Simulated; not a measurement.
## K₄Br₂O: pressure and gap against volume

A database entry relaxed whole under r2SCAN (I4/mmm):

```
K Br O
1.0
    -2.57035    2.57035    8.26432
     2.57035   -2.57035    8.26432
     2.57035    2.57035   -8.26432
K Br O
4 2 1
Cartesian
  0.0000 2.5703 0.0000
  2.5703 0.0000 0.0000
  0.0000 0.0000 2.5526
  0.0000 0.0000 13.9760
  0.0000 0.0000 5.8829
  0.0000 0.0000 10.6458
  0.0000 0.0000 0.0000
```

The cell was scaled uniformly, its shape held, and the atoms relaxed at each volume with plane-wave PAW DFT (r2SCAN, 500 eV, 8×8×8 Γ-centred mesh, fermi-dirac occupations of width 0.020 eV; no spin, no spin-orbit coupling). One row is withheld.

```
volume (Å³/atom)  energy over the lowest (meV/atom)  pressure (GPa)  gap over mesh and path (eV)
          29.328                                7.2            1.32                        1.431
          29.952                                3.1            0.82                        1.422
          30.576                                  ?               ?                            ?
          31.200                                0.0            0.00                        1.405
          31.824                                0.7           -0.34                        1.405
          32.448                                2.6           -0.64                        1.398
          33.072                                5.6           -0.91                        1.395
```

Problem. Fit the pressures of the other rows to the third-order Birch-Murnaghan form.

Solution. With f = [(V₀/V)^(2/3) − 1]/2 and P = 3B₀f(1 + 2f)^(5/2)[1 + 3(B₀′ − 4)f/2], least squares gives V₀ = 31.20 Å³ an atom, B₀ = 18.1 GPa and B₀′ = 5.2; the rows miss the fit by less than 0.01 GPa. The slope of the energies differs from these pressures by less than 0.05 GPa.

Problem. How does the gap move with volume?

Solution. It runs from 1.43 eV at the smallest volume to 1.40 eV at the largest, not along one parabola, so no one slope is given.

Problem. What does the withheld row hold?

Solution. The fit gives 0.38 GPa at 30.576 Å³; the run gave 0.39 GPa and 0.7 meV an atom. Its gap is 1.409 eV.

Caveats: the shape of the cell was held, so B₀ is an upper bound where the axes differ in stiffness; 0 K, fixed nuclei; the symmetry was kept, and this need not be the phase that is stable at 0 K; one mesh for all volumes; r2SCAN gaps lie as a rule under measured ones; no spin-orbit coupling, which narrows gaps of heavier elements; pressure is positive in compression.

Timing: 8 timed runs behind this (inputs of 7 atoms) took 24 to 59 s of wall time each (median 45 s), on 2 threads of AMD EPYC 9R45 (Zen 5). Launch command: `dft run input.yaml --threads 2 --pin off --max-ram 5632MiB --backend cpu --events-out ev --progress --plain --runs-dir out`. The hosts were shared, and the program was a development build.
